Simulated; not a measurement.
**Lattice vibrations of SnS at Γ at 25 GPa**

The calculation used an electronic-structure code, DFT PBE, scalar-relativistic, plane waves, PAW. Plane waves to 420 eV; Γ-centred k mesh 14×14×14; Fermi-Dirac smearing of 0.15 eV. No spin polarisation. Phonons by linear response, acoustic sum rule imposed.

The cell, relaxed at 25 GPa:
```
Sn S
1.0
     0.00000    2.67051    2.67051
     2.67051    0.00000    2.67051
     2.67051    2.67051    0.00000
Sn S
1 1
Direct
  0.50000 0.50000 0.50000
  0.00000 0.00000 0.00000
```

In a metal, frequencies and elastic constants depend on the k mesh and the smearing, soft modes and shear constants most. Spin–orbit coupling is left out, which matters for heavy elements. Other phases may be more stable at this pressure. A semilocal functional can close a gap that the real compound has.

Question: Is this structure stable against zone-centre distortions?

Answer: Yes, at Γ: no optical mode is imaginary. Strains and other wave vectors aren't tested by this run.

Question: List the optical modes at Γ (i marks imaginary ones).

Answer:
| frequency (THz) | degeneracy |
| --- | --- |
| 5.81 | 3 |

This rock-salt form isn't the usual stable structure of the compound at low pressure. The bands only touch here, so at this level the crystal is a zero-gap semiconductor or semimetal, not an ordinary metal; spin–orbit coupling, left out, can open or move such a gap.

Cost: 1 run of about 0.7 core-minutes, on Arm Neoverse V1 (shared hosts).